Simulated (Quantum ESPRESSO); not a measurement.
# Te2Pd (Merenskyite) (P-3m1) in Quantum ESPRESSO: settings compared

One crystal, Te2Pd (Merenskyite), is run at these levels: LDA, PBE; tasks: phonons, Wannier functions.

Program: Quantum ESPRESSO 7.5. These are calculated values, not measurements. Logs are shortened: lines on timing, memory, paths and dates and some standing lists are left out, and cuts for length are marked.

## (1) The crystal as given

The structure is trigonal, space group P-3m1 (No. 164). The conventional cell has a = 4.037 Å, b = 4.037 Å, c = 5.126 Å, α = 90.00°, β = 90.00°, γ = 120.00°. Around Te (site symmetry 3m) lie 3 Pd at 2.66 Å. Pd (site symmetry -3m) is surrounded by 6 Te at 2.66 Å.

## (2) Phonons, LDA

pw.in reads:

```
&CONTROL
  calculation = 'scf'
  prefix = 'pwscf'
  outdir = './tmp'
  pseudo_dir = './pseudo'
  tprnfor = .true.
  tstress = .true.
  disk_io = 'low'
/
&SYSTEM
  ibrav = 0
  nat = 3
  ntyp = 2
  ecutwfc = 36
  ecutrho = 216
  nbnd = 22
  occupations = 'smearing'
  smearing = 'mv'
  degauss = 0.01999163
/
&ELECTRONS
  conv_thr = 6d-10
  electron_maxstep = 120
  mixing_beta = 0.5
/
ATOMIC_SPECIES
Te   127.6000 Te.LDA_PW-JTH.UPF
Pd   106.4200 Pd.LDA_PW-JTH.UPF
CELL_PARAMETERS angstrom
   4.0365000000    0.0000000000    0.0000000000
  -2.0182500000    3.4957115424    0.0000000000
   0.0000000000    0.0000000000    5.1262000000
ATOMIC_POSITIONS crystal
Te     0.6666666667    0.3333333333    0.7500000000
Te     0.3333333333    0.6666666667    0.2500000000
Pd     0.0000000000    0.0000000000    0.0000000000
K_POINTS automatic
8 8 5 0 0 0
```

relax.in reads:

```
&CONTROL
  calculation = 'vc-relax'
  prefix = 'pwscf'
  outdir = './tmp'
  pseudo_dir = './pseudo'
  tprnfor = .true.
  tstress = .true.
  disk_io = 'low'
  nstep = 40
  forc_conv_thr = 0.0001
  etot_conv_thr = 1d-06
/
&SYSTEM
  ibrav = 0
  nat = 3
  ntyp = 2
  ecutwfc = 36
  ecutrho = 216
  nbnd = 22
  occupations = 'smearing'
  smearing = 'mv'
  degauss = 0.01999163
/
&ELECTRONS
  conv_thr = 6d-10
  electron_maxstep = 120
  mixing_beta = 0.5
/
&IONS
  ion_dynamics = 'bfgs'
/
&CELL
  cell_dynamics = 'bfgs'
  press = 0
  press_conv_thr = 0.2
/
ATOMIC_SPECIES
Te   127.6000 Te.LDA_PW-JTH.UPF
Pd   106.4200 Pd.LDA_PW-JTH.UPF
CELL_PARAMETERS angstrom
   4.0365000000    0.0000000000    0.0000000000
  -2.0182500000    3.4957115424    0.0000000000
   0.0000000000    0.0000000000    5.1262000000
ATOMIC_POSITIONS crystal
Te     0.6666666667    0.3333333333    0.7500000000
Te     0.3333333333    0.6666666667    0.2500000000
Pd     0.0000000000    0.0000000000    0.0000000000
K_POINTS automatic
8 8 5 0 0 0
```

scf2.in reads:

```
&CONTROL
  calculation = 'scf'
  prefix = 'pwscf'
  outdir = './tmp'
  pseudo_dir = './pseudo'
  tprnfor = .true.
  tstress = .true.
  disk_io = 'low'
/
&SYSTEM
  ibrav = 0
  nat = 3
  ntyp = 2
  ecutwfc = 36
  ecutrho = 216
  nbnd = 22
  occupations = 'smearing'
  smearing = 'mv'
  degauss = 0.01999163
/
&ELECTRONS
  conv_thr = 1d-13
  electron_maxstep = 120
  mixing_beta = 0.5
  startingpot = 'file'
  startingwfc = 'file'
/
ATOMIC_SPECIES
Te   127.6000 Te.LDA_PW-JTH.UPF
Pd   106.4200 Pd.LDA_PW-JTH.UPF
CELL_PARAMETERS angstrom
   4.0186062182    0.0000000000    0.0000000000
  -2.0093031091    3.4802150728    0.0000000000
   0.0000000000    0.0000000000    5.0309348003
ATOMIC_POSITIONS crystal
Te     0.6666666667    0.3333333333    0.7301228232
Te     0.3333333333    0.6666666667    0.2698771768
Pd     0.0000000000    0.0000000000    0.0000000000
K_POINTS automatic
8 8 5 0 0 0
```

ph.in reads:

```
phonons of Te2Pd
&INPUTPH
  prefix = 'pwscf'
  outdir = './tmp'
  tr2_ph = 1d-16
  fildyn = 'dyn'
  niter_ph = 60
  alpha_mix(1) = 0.4
/
0.0000000000 0.0000000000 0.0000000000
```

dynmat.in reads:

```
&INPUT
  fildyn = 'dyn'
  asr = 'crystal'
  filout = 'dynmat.disp'
  fileig = 'dynmat.eig'
/
```

Potentials or basis: JTH 2.0 LDA.

Command:

```bash
$ OMP_NUM_THREADS=1 pw.x -in pw.in > pw.out
$ OMP_NUM_THREADS=1 pw.x -in relax.in > relax.out
$ OMP_NUM_THREADS=1 pw.x -in scf2.in > scf2.out
$ OMP_NUM_THREADS=1 ph.x -in ph.in > ph.out
$ OMP_NUM_THREADS=1 dynmat.x -in dynmat.in > dynmat.out
```

pw.out:

```text
This program is part of the open-source Quantum ESPRESSO suite
     for quantum simulation of materials; please cite
         "P. Giannozzi et al., J. Phys.:Condens. Matter 21 395502 (2009);
         "P. Giannozzi et al., J. Phys.:Condens. Matter 29 465901 (2017);
         "P. Giannozzi et al., J. Chem. Phys. 152 154105 (2020);
     in publications or presentations arising from this work. More details at

     file Te.LDA_PW-JTH.UPF: wavefunction(s)  0S 0P renormalized
     file Pd.LDA_PW-JTH.UPF: wavefunction(s)  4S 5S 4P 0P 4D 0D renormalized
     Message from routine setup:
     using ibrav=0 with symmetry is DISCOURAGED, use correct ibrav instead

     G-vector sticks info
     --------------------
     sticks:   dense  smooth     PW     G-vecs:    dense   smooth      PW
     Sum         859     583    163                26151    14347    2331

     Using Slab Decomposition

     bravais-lattice index     =            0
     lattice parameter (alat)  =       7.6279  a.u.
     unit-cell volume          =     488.1268 (a.u.)^3
     number of atoms/cell      =            3
     number of atomic types    =            2
     number of electrons       =        30.00
     number of Kohn-Sham states=           22
     kinetic-energy cutoff     =      36.0000  Ry
     charge density cutoff     =     216.0000  Ry
     scf convergence threshold =      6.0E-10
     mixing beta               =       0.5000
     number of iterations used =            8  plain     mixing
     Exchange-correlation= SLA PW NOGX NOGC
                           (   1   4   0   0   0   0   0)

     celldm(1)=   7.627880  celldm(2)=   0.000000  celldm(3)=   0.000000
     celldm(4)=   0.000000  celldm(5)=   0.000000  celldm(6)=   0.000000

     crystal axes: (cart. coord. in units of alat)
               a(1) = (   1.000000   0.000000   0.000000 )
               a(2) = (  -0.500000   0.866025   0.000000 )
               a(3) = (   0.000000   0.000000   1.269962 )

     reciprocal axes: (cart. coord. in units 2 pi/alat)
               b(1) = (  1.000000  0.577350 -0.000000 )
               b(2) = (  0.000000  1.154701  0.000000 )
               b(3) = (  0.000000 -0.000000  0.787425 )

     PseudoPot. # 1 for Te read from file:
     Te.LDA_PW-JTH.UPF
     Pseudo is Projector augmented-wave + core cor, Zval =  6.0
     Generated using ATOMPAW code
     Shape of augmentation charge: SINC**2
     Using radial grid of 1093 points,  4 beta functions with:
                l(1) =   0
                l(2) =   0
                l(3) =   1
                l(4) =   1
     Q(r) pseudized with 0 coefficients

     PseudoPot. # 2 for Pd read from file:
     Pd.LDA_PW-JTH.UPF
     Pseudo is Projector augmented-wave + core cor, Zval = 18.0
     Generated using ATOMPAW code
     Shape of augmentation charge: SINC**2
     Using radial grid of 1083 points,  6 beta functions with:
                l(1) =   0
                l(2) =   0
                l(3) =   1
                l(4) =   1
                l(5) =   2
                l(6) =   2
     Q(r) pseudized with 0 coefficients

     atomic species   valence    mass     pseudopotential
     Te                6.00   127.60000     Te( 1.00)
     Pd               18.00   106.42000     Pd( 1.00)

     12 Sym. Ops., with inversion, found

   Cartesian axes

     site n.     atom                  positions (alat units)
         1        Te     tau(   1) = (   0.5000000   0.2886751   0.9524712  )
         2        Te     tau(   2) = (  -0.0000000   0.5773503   0.3174904  )
         3        Pd     tau(   3) = (   0.0000000   0.0000000   0.0000000  )

     number of k points=    40  Marzari-Vanderbilt smearing, width (Ry)=  0.0200
                       cart. coord. in units 2pi/alat
        k(    1) = (   0.0000000   0.0000000   0.0000000), wk =   0.0062500
        k(    2) = (   0.0000000   0.0000000   0.1574851), wk =   0.0125000
        k(    3) = (   0.0000000   0.0000000   0.3149702), wk =   0.0125000
        k(    4) = (   0.0000000   0.1443376   0.0000000), wk =   0.0375000
        k(    5) = (   0.0000000   0.1443376   0.1574851), wk =   0.0375000
        k(    6) = (   0.0000000   0.1443376   0.3149702), wk =   0.0375000
[... 32 lines left out ...]
        k(   39) = (  -0.1250000   0.5051815  -0.1574851), wk =   0.0750000
        k(   40) = (  -0.1250000   0.5051815  -0.3149702), wk =   0.0750000

     Dense  grid:    26151 G-vectors     FFT dimensions: (  36,  36,  45)

     Smooth grid:    14347 G-vectors     FFT dimensions: (  30,  30,  40)

     Check: negative core charge=   -0.000007

     Initial potential from superposition of free atoms

     starting charge      29.9992, renormalised to      30.0000

     negative rho (up, down):  1.011E-02 0.000E+00
     Starting wfcs are   34 randomized atomic wfcs

     Self-consistent Calculation

     iteration #  1     ecut=    36.00 Ry     beta= 0.50
     Davidson diagonalization with overlap
     ethr =  1.00E-02,  avg # of iterations =  6.9

     Threshold (ethr) on eigenvalues was too large:
     Diagonalizing with lowered threshold

     Davidson diagonalization with overlap
     ethr =  1.05E-04,  avg # of iterations =  7.9

     negative rho (up, down):  1.041E-02 0.000E+00

     total energy              =   -1205.10400370 Ry
     estimated scf accuracy    <       0.04135477 Ry

     iteration #  2     ecut=    36.00 Ry     beta= 0.50
     Davidson diagonalization with overlap
     ethr =  1.38E-04,  avg # of iterations =  2.0
[... 19 lines left out ...]
     negative rho (up, down):  1.056E-02 0.000E+00

     total energy              =   -1205.10694960 Ry
     estimated scf accuracy    <       0.00023219 Ry

     iteration #  5     ecut=    36.00 Ry     beta= 0.50
     Davidson diagonalization with overlap
     c_bands:  1 eigenvalues not converged
     c_bands:  1 eigenvalues not converged
     ethr =  7.74E-07,  avg # of iterations =  8.6

     negative rho (up, down):  1.052E-02 0.000E+00

     total energy              =   -1205.10733770 Ry
     estimated scf accuracy    <       0.00005630 Ry

     iteration #  6     ecut=    36.00 Ry     beta= 0.50
     Davidson diagonalization with overlap
     ethr =  1.88E-07,  avg # of iterations =  2.2
[... 42 lines left out ...]
     iteration # 11     ecut=    36.00 Ry     beta= 0.50
     Davidson diagonalization with overlap
     ethr =  4.61E-12,  avg # of iterations =  3.9

     negative rho (up, down):  1.041E-02 0.000E+00

     End of self-consistent calculation

          k = 0.0000 0.0000 0.0000 (  1813 PWs)   bands (ev):

   -74.0294 -39.8976 -39.8976 -39.7474  -2.6390   0.7335   4.9174   5.6874
     5.6874   7.5210   7.5210   8.7897  10.9304  10.9304  12.0004  12.0004
    12.8662  14.1545  16.2714  17.6374  17.6374  21.1123

          k = 0.0000 0.0000 0.1575 (  1795 PWs)   bands (ev):

   -74.0294 -39.8976 -39.8976 -39.7474  -2.4549   0.1815   5.6041   5.7139
     5.7139   7.5086   7.5086   8.8401  10.6568  10.6568  12.0215  12.3897
    12.3897  14.5008  16.8190  17.2694  17.2694  20.1805
[... 55 lines left out ...]
          k = 0.0000 0.4330 0.3150 (  1783 PWs)   bands (ev):

   -74.0293 -39.9011 -39.8985 -39.7469  -1.0005  -0.3373   4.8023   5.6427
     6.0909   7.4702   7.5032   8.0925   8.3863   9.3017  11.1218  11.6251
    11.7165  15.3310  16.1718  19.5641  20.2619  20.5610

          k = 0.0000-0.5774 0.0000 (  1804 PWs)   bands (ev):

   -74.0293 -39.9016 -39.8986 -39.7468  -0.8952  -0.3695   5.1382   6.3668
     6.6525   7.6684   7.7310   7.8272   7.9203   8.1635   8.6525  11.2900
    13.5182  14.9140  17.0741  17.5942  17.6671  22.1928

          k = 0.0000-0.5774 0.1575 (  1768 PWs)   bands (ev):

   -74.0293 -39.9016 -39.8986 -39.7468  -0.8250  -0.3652   4.9008   6.2646
     6.2698   7.4586   7.7145   7.8113   8.0876   8.2214   9.3961  12.0681
    12.7640  15.1012  15.7052  18.7292  19.5967  21.6300

          k = 0.0000-0.5774 0.3150 (  1786 PWs)   bands (ev):

   -74.0293 -39.9016 -39.8986 -39.7468  -0.6806  -0.3863   4.5738   5.7535
     6.1453   7.2115   7.7097   7.8174   8.1413   8.7543  10.5296  11.7368
    12.4937  15.7128  15.9393  19.0125  20.0789  20.8728

          k = 0.1250 0.2165 0.0000 (  1761 PWs)   bands (ev):

   -74.0294 -39.8991 -39.8981 -39.7471  -2.1772   0.4751   5.4344   5.9403
     6.0128   7.2086   7.2807   8.3294   9.0917   9.2893  11.6008  12.0341
    12.8060  16.0890  16.2983  18.1753  18.9146  19.0146
[... 115 lines left out ...]
          k = 0.0000 0.4330-0.3150 (  1783 PWs)   bands (ev):

   -74.0293 -39.9011 -39.8985 -39.7469  -0.8403  -0.5520   5.0042   5.7939
     6.1655   7.3776   7.4226   8.0380   8.2055   9.1316  10.2239  11.9081
    12.6584  15.6982  16.4520  18.6294  20.0426  20.3807

          k =-0.1250 0.3608-0.1575 (  1780 PWs)   bands (ev):

   -74.0293 -39.9004 -39.8986 -39.7469  -1.4686  -0.0491   5.5080   6.0862
     6.4208   6.9339   7.2200   7.9885   8.3839   9.1771   9.6501  12.0798
    13.1198  16.2868  16.7131  17.5065  18.9195  19.5461

          k =-0.1250 0.3608-0.3150 (  1779 PWs)   bands (ev):

   -74.0293 -39.9004 -39.8986 -39.7469  -1.0673  -0.5118   5.1935   5.7565
     6.4558   7.0472   7.4534   8.0909   8.5707   9.2526  10.1038  11.5660
    13.1979  16.3700  16.8638  18.2103  19.1130  19.8793

          k =-0.1250 0.5052-0.1575 (  1780 PWs)   bands (ev):

   -74.0293 -39.9013 -39.8989 -39.7468  -0.8674  -0.3248   5.1877   6.0535
     6.6902   6.7823   7.3638   7.8073   8.0139   8.6219   9.5692  11.7916
    12.7521  15.7455  16.4958  17.9787  19.9545  20.6778

          k =-0.1250 0.5052-0.3150 (  1780 PWs)   bands (ev):

   -74.0293 -39.9013 -39.8989 -39.7468  -0.5953  -0.4994   4.8693   5.6036
     6.4396   7.1050   7.4453   7.8171   7.9556   8.7356   9.8073  11.9720
    13.3050  16.2075  16.6616  18.7787  19.9810  20.1425

     the Fermi energy is    11.1658 ev

!    total energy              =   -1205.10734141 Ry
     total all-electron energy =     -1205.107341 Ry
     estimated scf accuracy    <          7.5E-11 Ry
     smearing contrib. (-TS)   =      -0.00063536 Ry
     internal energy E=F+TS    =   -1205.10670605 Ry

     The total energy is F=E-TS. E is the sum of the following terms:
     one-electron contribution =    -183.92854550 Ry
     hartree contribution      =      79.62335154 Ry
     xc contribution           =     -38.51039126 Ry
     ewald contribution        =    -172.15299277 Ry
     one-center paw contrib.   =    -890.13812807 Ry

     convergence has been achieved in  11 iterations

     negative rho (up, down):  1.041E-02 0.000E+00

     Forces acting on atoms (cartesian axes, Ry/au):

     atom    1 type  1   force =     0.00000000    0.00000000   -0.02931761
     atom    2 type  1   force =    -0.00000000   -0.00000000    0.02931761
     atom    3 type  2   force =     0.00000000    0.00000000    0.00000000

     Total force =     0.041461     Total SCF correction =     0.000000

     Computing stress (Cartesian axis) and pressure

     negative rho (up, down):  1.041E-02 0.000E+00
          total   stress  (Ry/bohr**3)                   (kbar)     P=       10.74
   0.00009104  -0.00000000  -0.00000000           13.39       -0.00       -0.00
  -0.00000000   0.00009104  -0.00000000           -0.00       13.39       -0.00
  -0.00000000  -0.00000000   0.00003686           -0.00       -0.00        5.42

=------------------------------------------------------------------------------=
   JOB DONE.
=------------------------------------------------------------------------------=
```

Wall time 22 min (1 thread of Arm Neoverse V2, shared host); peak memory 0.16 GiB.

What came out:

```
Free energy                            : -16396.3888 eV
Relaxed volume                         : 23.45 Å³/atom
Relaxed cell                           : a = 4.019 Å, b = 4.019 Å, c = 5.031 Å, α = 90.00°, β = 90.00°, γ = 120.00°
Space group after relaxing (to 0.05 Å) : P-3m1 (No. 164)
Pressure after relaxing                : -0.1 GPa
Band gap on the k mesh                 : none (metal or under the smearing width)
Highest phonon frequency at Γ          : 194 cm⁻¹
```

The path:
| step | energy change (eV) | largest force (eV/Å) | pressure (GPa) | volume (Å³) |
| --- | --- | --- | --- | --- |
| 1 | 0.0000 | 0.7538 | 1.07 | 72.33 |
| 2 | -0.0216 | 0.5499 | -0.15 | 72.73 |
| 3 | -0.0377 | 0.3860 | -0.88 | 72.75 |
| 4 | -0.0550 | 0.1914 | -1.33 | 72.40 |
| 5 | -0.0690 | 0.0457 | -1.24 | 71.39 |
| 6 | -0.0715 | 0.0679 | -0.72 | 70.83 |
| 7 | -0.0726 | 0.0300 | -0.12 | 70.41 |
| 8 | -0.0728 | 0.0049 | 0.03 | 70.35 |
| 9 | -0.0728 | 0.0024 | 0.04 | 70.36 |
| 10 | -0.0728 | 0.0072 | 0.04 | 70.37 |
| 11 | -0.0729 | 0.0075 | 0.02 | 70.37 |
| 12 | -0.0729 | 0.0032 | 0.00 | 70.37 |
| 13 | -0.0729 | 0.0008 | 0.00 | 70.36 |

Final structure:
```yaml
crystal:
  lattice:
    - [4.01861, 0.00000, 0.00000]
    - [-2.00930, 3.48022, 0.00000]
    - [0.00000, 0.00000, 5.03093]
  atoms:
    - { symbol: Te, position: [0.66667, 0.33333, 0.73012] }
    - { symbol: Te, position: [0.33333, 0.66667, 0.26988] }
    - { symbol: Pd, position: [0.00000, 0.00000, 0.00000] }
```

Phonon frequencies in cm⁻¹ (negative: imaginary):
```csv
q point,frequencies
"(0.000, 0.000, 0.000)",1 2 2 84 84 140 179 194 194
```

Optical modes at Γ, degenerate ones joined:
| cm⁻¹ | components | symmetry | active in |
| --- | --- | --- | --- |
| 84 | 2 | Eg | Raman |
| 140 | 1 | A1g | Raman |
| 179 | 1 | A2u | IR |
| 194 | 2 | Eu | IR |

Caveat: the mesh is thin for the phonons of a metal; the cutoff is low for these files, which shifts pressure and relaxed volume; the layers were relaxed without a dispersion term, so their spacing and the soft interlayer modes are unreliable. Spin-orbit coupling is left out, which matters for the levels of Te.

(Continued in part 2 of 2.)
